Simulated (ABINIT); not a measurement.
The system is TaRu.

```xyz
2
Lattice="1.6541 -2.3416 0.0000 1.6541 2.3416 0.0000 0.0000 0.0000 4.1624" Properties=species:S:1:pos:R:3 pbc="T T T"
Ta    1.6541    0.0000    2.0812
Ru    0.0000    0.0000    0.0000
```

The cell comes from a database or a generator and needn't be the stable form of this composition.

Base run:

```yaml
Program: ABINIT 10.8.3 (patched build)
Functional: WC
Potentials_or_basis: JTH PAW PBE v2.0
Cutoff: 626 eV
k_mesh: 10 × 10 × 7
Occupations: fermi-dirac, width 0.05 eV
Spin: no spin polarisation
```

Its results: band gap on the k mesh none (metal or under the smearing width); pressure -7.3 GPa.

Question: The run is repeated on the same cell with these changes: functional from WC to SCAN. What comes out?

Answer: Band gap on the k mesh none (metal or under the smearing width); pressure -9.7 GPa.

Caveats: the PAW data sets were made with another functional, which shifts forces and pressure a little.

Wall times with 2 atoms in the input: WC single point, 1.7 min; SCAN single point, 6.7 min. They ran on one thread of Arm Neoverse V1. Launch command: `abinit run.abi > log 2>&1`. This isn't a like-for-like benchmark. The hosts were shared with other jobs, which can slow a run.
